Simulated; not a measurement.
Level of theory: DFT, r²SCAN, scalar-relativistic, no spin polarisation; plane waves to 500 eV with PAW datasets, 10×10×10 k-mesh, Gaussian smearing of 0.05 eV. The datasets are the program's generated set soft_2.

A compound LaXSi3 has these computed properties.

```json
{"Space group": "I4mm (No. 107)", "Conventional cell": "a = 4.288 Å, b = 4.288 Å, c = 9.867 Å, α = 90.00°, β = 90.00°, γ = 90.00°", "Volume": "18.14 Å³/atom", "Band gap": "zero (metallic)", "Density of states at the Fermi level": "0.30 states/(eV·atom)", "Bader charges": "La 1.57; Si 0.41, -0.26; X -2.14 e", "f electrons (orthogonalised atomic orbitals)": "La 0.25", "Formation energy from the elements (0 K, uncorrected)": "-0.89 eV/atom", "Bulk modulus (Birch–Murnaghan)": "128 GPa", "Pressure derivative B0′": "4.2"}
```

Sites: La on 2a, Si on 4b, Si on 2a, X on 2a.

Task: Which element is X?
A. Os
B. Ir
C. Pt
D. Re

Result: B. X is Ir, so the compound is LaIrSi3.

The chain of runs began from a cell as deposited in COD, expanded in volume.

Scalar-relativistic only: spin–orbit splittings of the heavy atoms' levels are missing.

Wall-clock times with 5 atoms in the input, where recorded: r2SCAN fixed-volume relaxation (5 runs), 69 to 84 s each; r2SCAN single point, 89 s. They ran on 4 threads of Arm Neoverse V1. Each time covers all that its run computed. The hosts were shared, so the times are rough. The program was a development build.
